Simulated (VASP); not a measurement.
# Fe (P6_3/mmc) in VASP: notebook, part 2 of 2

VASP 6.6.1.

## (3) Single point, PBEsol

This run uses another cell than the first one, of 9.81 Å³/atom, 0.996 times its volume.

The input, INCAR:

```
  ALGO = Fast
  EDIFF = 1E-6
  ENCUT = 520
  GGA = PS
  ISIF = 2
  ISMEAR = 0
  LASPH = True
  LCHARG = False
  LREAL = False
  LWAVE = False
  NBANDS = 15
  NELM = 100
  PREC = Accurate
  SIGMA = 0.15
```

The input, KPOINTS:

```
k-points
0
Gamma
  33 33 18
```

The input, POSCAR:

```
Fe
1.0
    2.4291775515      0.0000000000      0.0000000000
   -1.2145887758      2.1037294698      0.0000000000
    0.0000000000      0.0000000000      3.8408855688
Fe
2
Direct
    0.3333333333      0.6666666667      0.2500000000
    0.6666666667      0.3333333333      0.7500000000
```

Potentials or basis: VASP PAW PBE potentials, release 64 (Fe).

The run is started by

```bash
cat potpaw_PBE.64/Fe/POTCAR > POTCAR
mpirun -np 1 vasp_std > vasp.out
```

OUTCAR:

```text
EDIFF = 1E-6
   ENCUT = 520
   GGA = PS
   ISIF = 2
   ISMEAR = 0
   LASPH = True
   LREAL = False
   NELM = 100
   PREC = Accurate

 ion  position               nearest neighbor table
   1  0.333  0.667  0.250-   2 2.38   2 2.38   2 2.38   2 2.38   2 2.38   2 2.38
   2  0.667  0.333  0.750-   1 2.38   1 2.38   1 2.38   1 2.38   1 2.38   1 2.38

  LATTYP: Found a hexagonal cell.
 ALAT       =     2.4291775515
 C/A-ratio  =     1.5811464940

  Lattice vectors:

 A1 = (   2.4291775515,   0.0000000000,   0.0000000000)
[... 615 lines left out ...]
     11       8.1644      0.00000
     12      12.7622      0.00000
     13      16.4404      0.00000
     14      22.5299      0.00000
     15      26.8946      0.00000

 [... further k-points ...]
[... 5 lines left out ...]
  --------------------------------------------------------------------------------------
  -------------------------------------------------------------------------------------
  Total       -0.0227652     -0.0227652     -0.0396623      0.0000000     -0.0000000      0.0000000
  in kB       -1.8582398     -1.8582398     -3.2374872      0.0000000     -0.0000000      0.0000000
  external PRESSURE =      -2.3179889 kB  Pullay stress =       0.0000000 kB

 VOLUME and BASIS-vectors are now :
 -----------------------------------------------------------------------------
  energy-cutoff  :      520.00
  volume of cell :       19.63
      direct lattice vectors                 reciprocal lattice vectors
     2.429177552  0.000000000  0.000000000     0.411661963  0.237673145  0.000000000
    -1.214588776  2.103729470  0.000000000     0.000000000  0.475346291  0.000000000
     0.000000000  0.000000000  3.840885569     0.000000000  0.000000000  0.260356624

 POSITION                                       TOTAL-FORCE (eV/Angst)
 -----------------------------------------------------------------------------------
     -0.00000      1.40249      0.96022         0.000000      0.000000      0.000000
      1.21459      0.70124      2.88066        -0.000000      0.000000      0.000000
 -----------------------------------------------------------------------------------
    total drift:                                0.000000     -0.000000     -0.000000

  FREE ENERGIE OF THE ION-ELECTRON SYSTEM (eV)
  ---------------------------------------------------
  free  energy   TOTEN  =       -17.8847607533 eV

  energy  without entropy=      -17.8578491417  energy(sigma->0) =      -17.87130495
```

stdout:

```text
POSCAR found type information on POSCAR Fe
 POSCAR found :  1 types and       2 ions
 scaLAPACK will be used
 -----------------------------------------------------------------------------
|                                                                             |
|                                                                             |
|     You enforced a specific xc type in the INCAR file but a different       |
|     I HOPE YOU KNOW WHAT YOU ARE DOING!                                     |
|                                                                             |
 -----------------------------------------------------------------------------

 LDA part: xc-table for (Slater+PW92), standard interpolation
 POSCAR, INCAR and KPOINTS ok, starting setup
 FFT: planning ... GRIDC
 FFT: planning ... GRID_SOFT
 FFT: planning ... GRID
 WAVECAR not read
 entering main loop
WARNING in EDDRMM: call to ZHEGV failed, returncode =   6  3     14
WARNING in EDDRMM: call to ZHEGV failed, returncode =   6  3     14
WARNING in EDDRMM: call to ZHEGV failed, returncode =   8  4     15
```

Run time: 2.8 min. Hardware: 1 thread of Intel Xeon 6975P-C (Granite Rapids), shared host; peak memory 0.37 GiB.

Results:

```yaml
Free_energy: -17.8848 eV
Pressure: -0.2 GPa
Band_gap_on_the_k_mesh: none (metal or under the smearing width)
```

Caveat: the PAW data sets were made with another functional, which shifts forces and pressure a little; the run has no spin polarisation.

## (4) Single point, PBEsol, collinear spin, typed start

The input, INCAR:

```
PREC = Accurate
ENCUT = 520
EDIFF = 1E-7
ISMEAR = 0
SIGMA = 0.1
LREAL = F
LASPH = T
NELM = 150
ALGO = Normal
ISIF = 2
LWAVE = F
LCHARG = F
ISPIN = 2
MAGMOM = 4 4
LORBIT = 11
LMAXMIX = 4
GGA = PS
NBANDS = 19
```

The input, KPOINTS:

```
Automatic mesh
0
Gamma
  9 9 6
```

The input, POSCAR:

```
Fe
1.0
    2.4341575853      0.0000000000      0.0000000000
   -1.2170787927      2.1080423057      0.0000000000
    0.0000000000      0.0000000000      3.8419344700
Fe
2
Direct
    0.3333333300      0.6666666700      0.2500000000
    0.6666666700      0.3333333300      0.7500000000
```

The run is started by

```bash
cat potpaw_PBE.64/Fe/POTCAR > POTCAR
mpirun -np 1 vasp_std > vasp.out
```

It took 28 s on 1 thread of Intel Xeon 6975P-C (Granite Rapids), shared host; peak memory 0.14 GiB.

It converged, with:

| Quantity | Value |
| --- | --- |
| Free energy | -17.8850 eV |
| Pressure | -2.0 GPa |
| Band gap on the k mesh | none (metal or under the smearing width) |
| Net moment | 0.00 μB per cell |
| Valence electrons inside the program's atomic spheres | Fe 7.60 |

Stress tensor (GPa, compression positive):
```
-2.66  0.00  0.00
 0.00 -2.66  0.00
 0.00  0.00 -0.77
```

Levels at points of the mesh, in eV from the Fermi level:
Spin up:
| k point | band 4 | band 5 | band 6 | band 7 | band 8 | band 9 | band 10 | band 11 | band 12 | band 13 |
| --- | --- | --- | --- | --- | --- | --- | --- | --- | --- | --- |
| (0.00, 0.00, 0.00) | -1.75 | -1.58 | -1.25 | -1.25 | -0.88 | -0.88 | 0.55 | 0.76 | 0.76 | 9.12 |
| (0.00, 0.00, 0.50) | -2.16 | -1.87 | -1.87 | -1.87 | -1.87 | 0.35 | 0.35 | 0.35 | 0.35 | 17.59 |
Spin down:
| k point | band 4 | band 5 | band 6 | band 7 | band 8 | band 9 | band 10 | band 11 | band 12 | band 13 |
| --- | --- | --- | --- | --- | --- | --- | --- | --- | --- | --- |
| (0.00, 0.00, 0.00) | -1.75 | -1.58 | -1.25 | -1.25 | -0.88 | -0.88 | 0.55 | 0.76 | 0.76 | 9.12 |
| (0.00, 0.00, 0.50) | -2.16 | -1.87 | -1.87 | -1.87 | -1.87 | 0.35 | 0.35 | 0.35 | 0.35 | 17.59 |

Caveat: the starting moments collapsed, and a magnetic state may lie lower; the PAW data sets were made with another functional, which shifts forces and pressure a little.
